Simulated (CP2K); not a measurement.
A run of CP2K 2026.2 is set up as follows.

snses_scf.inp

```
&GLOBAL
  PROJECT snses_scf
  RUN_TYPE ENERGY_FORCE
  PRINT_LEVEL LOW
&END GLOBAL
&FORCE_EVAL
  METHOD QS
  STRESS_TENSOR ANALYTICAL
  &DFT
    BASIS_SET_FILE_NAME BASIS_MOLOPT_UZH
    POTENTIAL_FILE_NAME POTENTIAL_UZH
    &MGRID
      CUTOFF 450
      REL_CUTOFF 60
      NGRIDS 5
    &END MGRID
    &QS
      METHOD GPW
      EPS_DEFAULT 1.0E-10
    &END QS
    &KPOINTS
      SCHEME MONKHORST-PACK 8 8 4
      GAMMA_CENTERED T
      SYMMETRY T
      SYMMETRY_BACKEND SPGLIB
    &END KPOINTS
    &SCF
      SCF_GUESS ATOMIC
      EPS_SCF 1.0E-6
      MAX_SCF 100
      ADDED_MOS 12
      CHOLESKY OFF
      EPS_EIGVAL 1.0E-7
      &DIAGONALIZATION ON
        ALGORITHM STANDARD
      &END DIAGONALIZATION
      &MIXING ON
        METHOD BROYDEN_MIXING
        ALPHA 0.4
        BETA 1.5
        NBUFFER 8
      &END MIXING
      &SMEAR ON
        METHOD FERMI_DIRAC
        ELECTRONIC_TEMPERATURE 580.23
      &END SMEAR
    &END SCF
    &XC
      &XC_FUNCTIONAL
        &GGA_X_PBE_SOL
        &END GGA_X_PBE_SOL
        &GGA_C_PBE_SOL
        &END GGA_C_PBE_SOL
      &END XC_FUNCTIONAL
    &END XC
    &PRINT
      &KPOINTS ON
      &END KPOINTS
      &MULLIKEN ON
      &END MULLIKEN
      &MO ON
        ENERGIES T
        OCCUPATION_NUMBERS T
        &EACH
          QS_SCF 0
        &END EACH
        ADD_LAST NUMERIC
      &END MO
      &LOWDIN ON
      &END LOWDIN
      &HIRSHFELD ON
        SHAPE_FUNCTION DENSITY
      &END HIRSHFELD
    &END PRINT
  &END DFT
  &SUBSYS
    &CELL
      A 3.7602027100 0.0000000000 0.0000000000
      B -1.8801013550 3.2564310702 0.0000000000
      C 0.0000000000 0.0000000000 6.3640250100
      PERIODIC XYZ
    &END CELL
    &COORD
      Sn  0.0018913820 2.1128962227 0.0317883049
      Se  -0.0023708078 0.0208900053 4.8241727905
      S   1.8642144986 1.0675883621 1.4943812608
    &END COORD
    &KIND Sn
      BASIS_SET TZVP-MOLOPT-PBE-GTH-q4
      POTENTIAL GTH-PBE-q4
    &END KIND
    &KIND Se
      BASIS_SET TZVP-MOLOPT-PBE-GTH-q6
      POTENTIAL GTH-PBE-q6
    &END KIND
    &KIND S
      BASIS_SET TZVP-MOLOPT-PBE-GTH-q6
      POTENTIAL GTH-PBE-q6
    &END KIND
    &PRINT
      &ATOMIC_COORDINATES ON
      &END ATOMIC_COORDINATES
      &CELL ON
      &END CELL
      &SYMMETRY ON
      &END SYMMETRY
    &END PRINT
  &END SUBSYS
  &PRINT
    &FORCES ON
    &END FORCES
    &STRESS_TENSOR ON
    &END STRESS_TENSOR
  &END PRINT
&END FORCE_EVAL
```

Potentials or basis: POTENTIAL_UZH Sn GTH-PBE-q4, Se GTH-PBE-q6, S GTH-PBE-q6; TZVP-MOLOPT-PBE-GTH basis.

The run is started by

```bash
$ OMP_NUM_THREADS=1 cp2k.psmp -i snses_scf.inp -o snses_scf.out
```

**Question.** Predict the largest force.

**Answer.** 0.786 eV/Å.

**Question.** Estimate the Hirshfeld charges.

**Answer.** Sn +0.24; Se -0.09; S -0.15 e.

Forces in eV/Å, atoms in the order of the input:
```
Sn  -0.070  0.426  0.309
Se   0.002 -0.341 -0.708
S    0.068 -0.085  0.400
```

Caveat: the potentials were made for another functional, which shifts forces and pressure.

The PBEsol single point behind this (3 atoms in its input) needed 16 s of wall time on one thread of AMD EPYC 9R45 (Zen 5). The host was shared, so the time is rough.
